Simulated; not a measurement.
# SiC (Moissanite 3C) (F-43m): further runs

Runs on SiC (Moissanite 3C). Level: PBEsol. Tasks: band structure.

All numbers are computed with an electronic-structure code; they aren't measurements. Logs are shortened: lines on timing, memory, paths and dates and some standing lists are left out, and cuts for length are marked.

**What was measured.**

From “Insight into the structural, elastic and electronic properties of a new orthorhombic 6O-SiC polytype”, 2020, pmc:7200658, for a bulk crystal of SiC: band gap 2.4 eV (indirect).

The results are compared with them further down.

**1. The crystal as given**

It takes space group F-43m (No. 216, cubic). The conventional cell has a = 4.358 Å, b = 4.358 Å, c = 4.358 Å, α = 90.00°, β = 90.00°, γ = 90.00°. Si (site symmetry -43m) is surrounded by 4 C at 1.89 Å. C (site symmetry -43m) has 4 Si at 1.89 Å as nearest neighbours.

**2. Band structure, PBEsol**

File input.yaml:

```yaml
crystal:
  lattice:
    - [0.0, 2.179, 2.179]
    - [2.179, 0.0, 2.179]
    - [2.179, 2.179, 0.0]
  atoms:
    - { symbol: Si, position: [0.0, 0.0, 0.0] }
    - { symbol: C, position: [0.75, 0.75, 0.75] }
kpoints:
  mp_grid: { grid: [10, 10, 10] }
  band_path:
    path:
      - [0.0, 0.0, 0.0]
      - [0.5, 0.0, 0.5]
      - [0.5, 0.25, 0.75]
      - [0.375, 0.375, 0.75]
      - [0.0, 0.0, 0.0]
      - [0.5, 0.5, 0.5]
      - [0.625, 0.25, 0.625]
      - [0.5, 0.25, 0.75]
    npoints: 10
scf:
  occupations: { method: fermi_dirac, width: 0.05 }
hamiltonian:
  xc: pbesol
  pseudopotentials: { kind: all_electron, lapw: { basis_error: 0.001 } }
output:
  forces: true
  stress: true
  eigenvalues: true
```

Potentials or basis: all-electron LAPW, scalar-relativistic.

Run with:

```sh
> dft run input.yaml --threads 1 --pin off --max-ram 3072MiB --backend cpu --events-out ev --progress --plain --runs-dir out
```

Output:

```text
Warning: RAYON_NUM_THREADS=1 ignored (pool sized by the plan → 1); use --threads N
LAPW: plane waves up to 9.568 Å⁻¹, error target 1.0e-3 eV per atom; small_component_spin mean_spin; C in spheres of 0.885 Å, 6 of its electrons in bands, Dirac shells []; Si in spheres of 1.002 Å, 12 of its electrons in bands, Dirac shells [] (how accurate: hamiltonian.pseudopotentials.lapw.basis_error, Limitations)
Engine: dft, x86_64-unknown-linux-gnu
Pseudopotentials: kind: all_electron
Pseudopotential: Si, LAPW, valence charge 12, lapw/all_electron/scalar/gaussian/Si, Koelling and Harmon's equation, gaussian nucleus
Pseudopotential: C, LAPW, valence charge 6, lapw/all_electron/scalar/gaussian/C, Koelling and Harmon's equation, gaussian nucleus
Functional definition: PBEsol
  exchange = pbesol_x
  correlation = pbesol_c
Crystal: 2 atoms, lattice volume = 20.692 Å³
Basis set: ecut = 348.78485283027425 eV, 331 PW (Γ), exchange–correlation at level 2
Bands: 13, of which v1, the nominal top of the filled ones, is band 9 counted from 1 (8 counted from 0)
Symmetry: 24 space group operations
Space group: F-43m (ITA 216), of the structure as read, at distance tolerance 2.7e-5 Å
k-points: 47 of 1000 (time reversal used)
Non-local potential: Si, projectors of the file, none
Non-local potential: C, projectors of the file, none
Initial density: superposition of atomic densities (chi_scale 0.1, normalization cell, long waves kept (reshape's long-wave potential 0.00 eV rms))
Initial wavefunctions: plane waves of lowest kinetic energy (no species holds an atomic orbital)
Functional: x = pbesol(κ = 0.804, μ = 0.12345679012345678), c = pbesol(β = 0.046)
iter 1 solved again at ethr=2.63e-2 eV; its pass at ethr=1.00e-1 eV (dr2=4.73e0 eV) is discarded
SCF iter   1: F=—  HF=-8912.951074 eV  |F-HF|=—  |Δ(HF+E_count)|=         —  Δρ=1.39e-1  dr2=4.73e0  ethr=2.63e-2  ⟨swp⟩=2.0  Hψ=4297  notcnv=0
preconditioner: auto → none  [insulator: Δε(μ)=3.419 eV  Ē_g=14.778 eV  σ=0.050 eV  W_gap=1.00  n_scr=8 (ndim 8)  ℏωp=23.1 eV  f_vac=0.000  D(μ)=0.00/eV (n_scr^D=0)  ε∞_Penn≈3.4]
iter 2 solved again at ethr=1.01e-3 eV; its pass at ethr=2.63e-2 eV (dr2=1.83e-1 eV) is discarded
SCF iter   2: F=—  HF=-8911.218199 eV  |F-HF|=—  |Δ(HF+E_count)|=    1.73e0  Δρ=3.68e-2  dr2=1.83e-1  ethr=1.01e-3  ⟨swp⟩=2.0  Hψ=3246  notcnv=0
SCF iter   3: F=—  HF=-8911.111597 eV  |F-HF|=—  |Δ(HF+E_count)|=         —  Δρ=1.60e-2  dr2=3.23e-2  ethr=1.01e-3  ⟨swp⟩=3.0  Hψ=1886  notcnv=0
the basis was enlarged: its passes take 145.2 KiB over the memory plan, 1 of 1 planned eigensolver slots
SCF iter   4: F=—  HF=-8911.104302 eV  |F-HF|=—  |Δ(HF+E_count)|=   7.29e-3  Δρ=1.07e-3  dr2=1.62e-4  ethr=1.79e-4  ⟨swp⟩=2.0  Hψ=1652  notcnv=0
SCF iter   5: F=—  HF=-8911.104304 eV  |F-HF|=—  |Δ(HF+E_count)|=   1.48e-6  Δρ=1.61e-4  dr2=2.73e-6  ethr=8.98e-7  ⟨swp⟩=3.0  Hψ=1617  notcnv=0
SCF iter   6: F=—  HF=-8911.104306 eV  |F-HF|=—  |Δ(HF+E_count)|=   1.83e-6  Δρ=3.93e-5  dr2=1.97e-7  ethr=1.52e-8  ⟨swp⟩=3.0  Hψ=1592  notcnv=0
SCF iter   7: F=-8911.104306 eV  HF=-8911.104306 eV  |F-HF|=1.73e-10  |Δ(HF+E_count)|=   7.23e-8  Δρ=2.20e-6  dr2=4.29e-10  ethr=1.09e-9  ⟨swp⟩=3.0  Hψ=1582  notcnv=0
SCF 1 converged in 7 iterations: F = -8911.104306 eV  dr2 = 4.29e-10
NSCF: frozen V_eff on 71 k-points
SCF converged after 7 iterations
Free energy (F): -8911.104306 eV
Harris-Foulkes:  -8911.104306 eV  (|F-HF|=1.73e-10)
Internal energy: -8911.104306 eV  (E = F + TS)
E sigma→0 (E₀):  -8911.104306 eV
Entropy (-TS):   -0.000000 eV (-0.000 meV/atom)
Fermi energy:    11.340816 eV
--- Per-component energies (eV) ---
  E_band       = -1178.667698
  E_kinetic    = 8926.799368
  E_xc         = -698.179422
  E_electrostatic = -17139.724252  (all electrons and nuclei)
  E_smearing   = -0.000000  (= −TS)
  E_closure    = 0.000000  (closes the sum)
  E_atoms      = -8895.178231  (free atoms, spherical and without spin; not in F)
  Σ components = -8911.104306   (vs F -8911.104306, Δ=0.00e0)
  Basis errors (estimates in eV, not in F): energy 5.3e-4 per atom: plane waves 4.9e-4 (3.1e-4 summed), levels above the bands 9.0e-90, relativity 1.5e-8, radial functions 4.2e-5, core shells 1.2e-12; eigenvalues (radial functions only) 4.1e-6; not estimated: angular momenta, meshes, grids; target (lapw.basis_error) 1.0e-3; muffin-tin radii C 0.885 Å, Si 1.002 Å
--- Forces (eV/Å), atoms counted from 1 ---
  atom   1  Si    -0.00000000     0.00000000     0.00000000
  atom   2  C      0.00000000    -0.00000000    -0.00000000
  max |Σ_I F_I| component: 2.31e-18 eV/Å
--- Stress (GPa, compression-positive) ---
       -0.231605      -0.000000       0.000000
       -0.000000      -0.231605       0.000000
        0.000000       0.000000      -0.231605
  P = ⅓ Tr σ = -0.2316 GPa (-2.316 kbar)
--- Band table (eV; the first three rows and the last of 47) ---
  k-point 0: bands = ["-251.5438", "-122.0254", "-78.3061", "-78.3061", "-78.3061", "-4.7226", "10.6994", "10.6994", "10.6994", "16.8788", "17.9384", "17.9384", "17.9384"]
  k-point 1: bands = ["-251.5438", "-122.0254", "-78.3062", "-78.3061", "-78.3061", "-4.5265", "9.6842", "10.5643", "10.5643", "17.1316", "18.1828", "18.1828", "18.2170"]
  k-point 2: bands = ["-251.5438", "-122.0254", "-78.3066", "-78.3061", "-78.3061", "-3.9465", "7.5540", "10.2551", "10.2551", "16.8338", "18.5409", "18.5409", "19.4112"]
  k-point 46: bands = ["-251.5438", "-122.0252", "-78.3073", "-78.3070", "-78.3067", "0.5582", "3.5393", "5.8484", "6.0698", "15.2961", "18.6601", "20.6545", "21.8048"]
```

It took 21 s on 1 thread of Intel Xeon at 2.50GHz (Skylake/Cascade Lake), shared host; peak memory 0.27 GiB.

What came out:

```yaml
Free_energy: -8911.1043 eV
Pressure: -0.2 GPa
Band_gap_on_the_k_mesh: 1.24 eV, indirect (least direct gap 4.45 eV)
Band_gap_along_the_path: 1.24 eV, indirect (least direct gap 4.45 eV)
```

Levels at the corners of the path, in eV from the valence-band top:
```csv
point,band 7,band 8,band 9,band 10,band 11,band 12
Γ,0.00,0.00,0.00,6.18,7.24,7.24
X,-7.84,-3.21,-3.21,1.24,4.20,13.94
W,-7.04,-5.05,-4.75,5.12,9.37,9.41
K,-7.30,-5.61,-2.61,3.00,7.67,11.77
Γ,0.00,0.00,0.00,6.18,7.24,7.24
L,-8.60,-1.06,-1.06,5.37,7.14,7.14
U,-7.30,-5.61,-2.61,3.00,7.67,11.77
W,-7.04,-5.05,-4.75,5.12,9.37,9.41
```

**3. Band structure, PBEsol**

input.yaml: that of step 2 with these lines changed.

```diff
@@ -25,3 +25,6 @@
   xc: pbesol
-  pseudopotentials: { kind: all_electron, lapw: { basis_error: 0.001 } }
+  pseudopotentials:
+    kind: all_electron
+    lapw: { basis_error: 0.001 }
+    relativity: none
 output:
```

Potentials or basis: all-electron LAPW, non-relativistic.

Run with:

```sh
> dft run input.yaml --threads 1 --pin off --max-ram 3072MiB --backend cpu --events-out ev --progress --plain --runs-dir out
```

Run time: 22 s. Hardware: 1 thread of Intel Xeon at 2.50GHz (Skylake/Cascade Lake), shared host; peak memory 0.27 GiB.

Results (log left out):

```yaml
Free_energy: -8893.5275 eV
Pressure: -0.1 GPa
Band_gap_on_the_k_mesh: 1.24 eV, indirect (least direct gap 4.45 eV)
Band_gap_along_the_path: 1.24 eV, indirect (least direct gap 4.45 eV)
```

Levels at the corners of the path, in eV from the valence-band top:
| point | band 7 | band 8 | band 9 | band 10 | band 11 | band 12 |
| --- | --- | --- | --- | --- | --- | --- |
| Γ | 0.00 | 0.00 | 0.00 | 6.22 | 7.24 | 7.24 |
| X | -7.80 | -3.21 | -3.21 | 1.24 | 4.23 | 13.94 |
| W | -7.00 | -5.05 | -4.75 | 5.12 | 9.37 | 9.46 |
| K | -7.26 | -5.61 | -2.61 | 3.01 | 7.69 | 11.77 |
| Γ | 0.00 | 0.00 | 0.00 | 6.22 | 7.24 | 7.24 |
| L | -8.58 | -1.06 | -1.06 | 5.41 | 7.14 | 7.14 |
| U | -7.26 | -5.61 | -2.61 | 3.01 | 7.69 | 11.77 |
| W | -7.00 | -5.05 | -4.75 | 5.12 | 9.37 | 9.46 |

**4. Band structure, PBEsol**

input.yaml: that of step 3 with these lines changed.

```diff
@@ -25,6 +25,3 @@
   xc: pbesol
-  pseudopotentials:
-    kind: all_electron
-    lapw: { basis_error: 0.001 }
-    relativity: none
+  pseudopotentials: { kind: all_electron, datasets: crystal }
 output:
```

Potentials or basis: all-electron PAW datasets made for the crystal.

Run with:

```sh
> dft run input.yaml --threads 1 --pin off --max-ram 3072MiB --backend cpu --events-out ev --progress --plain --runs-dir out
```

It took 23 s on 1 thread of Intel Xeon at 2.50GHz (Skylake/Cascade Lake), shared host; peak memory 0.38 GiB.

The run converged. Its results:

```yaml
Free_energy: -8911.1052 eV
Pressure: -0.2 GPa
Band_gap_on_the_k_mesh: 1.24 eV, indirect (least direct gap 4.45 eV)
Band_gap_along_the_path: 1.24 eV, indirect (least direct gap 4.45 eV)
```

Levels at the corners of the path, in eV from the valence-band top:
| point | band 1 | band 2 | band 3 | band 4 | band 5 | band 6 | band 7 | band 8 |
| --- | --- | --- | --- | --- | --- | --- | --- | --- |
| Γ | -15.42 | 0.00 | 0.00 | 0.00 | 6.18 | 7.24 | 7.24 | 7.24 |
| X | -10.36 | -7.84 | -3.21 | -3.21 | 1.24 | 4.20 | 13.94 | 13.94 |
| W | -10.12 | -7.04 | -5.05 | -4.75 | 5.12 | 9.37 | 9.41 | 9.63 |
| K | -10.35 | -7.30 | -5.61 | -2.61 | 3.00 | 7.67 | 11.77 | 12.37 |
| Γ | -15.42 | 0.00 | 0.00 | 0.00 | 6.18 | 7.24 | 7.24 | 7.24 |
| L | -11.82 | -8.60 | -1.06 | -1.06 | 5.37 | 7.14 | 7.14 | 9.92 |
| U | -10.35 | -7.30 | -5.61 | -2.61 | 3.00 | 7.67 | 11.77 | 12.37 |
| W | -10.12 | -7.04 | -5.05 | -4.75 | 5.12 | 9.37 | 9.41 | 9.63 |

**5. Summary**

```csv
potentials or basis,cutoff (eV),basis error allowed,gap on the mesh (eV),pressure (GPa)
"all-electron LAPW, scalar-relativistic",349,0.001 eV/atom,1.24,-0.2
"all-electron LAPW, non-relativistic",349,0.001 eV/atom,1.24,-0.1
all-electron PAW datasets made for the crystal,340,-,1.24,-0.2
```

Alike in all rows: task band structure; level PBEsol; no spin polarisation; cell as given; k mesh 10 × 10 × 10; smearing fermi-dirac 0.05 eV.

Compare energies only between runs with the same functional and basis.

**6. Against experiment**

Step 2. Measured gap of SiC: 2.4 eV (indirect; quoted in “Insight into the structural, elastic and electronic properties of a new orthorhombic 6O-SiC polytype”, 2020, pmc:7200658). This calculation gives 1.24 eV (-1.16 eV). The value is that of PBEsol, without temperature or zero-point motion. Semilocal functionals fall short of measured gaps as a rule.

Step 3. Against the measured gap of SiC, 2.4 eV (indirect; quoted in “Insight into the structural, elastic and electronic properties of a new orthorhombic 6O-SiC polytype”, 2020, pmc:7200658), the calculated 1.24 eV is off by -1.16 eV. The value is that of PBEsol, without temperature or zero-point motion. Semilocal functionals fall short of measured gaps as a rule.

Step 4. A measured gap of SiC is 2.4 eV (indirect; quoted in “Insight into the structural, elastic and electronic properties of a new orthorhombic 6O-SiC polytype”, 2020, pmc:7200658); the calculated 1.24 eV misses it by -1.16 eV. The value is that of PBEsol, without temperature or zero-point motion. Semilocal functionals fall short of measured gaps as a rule.
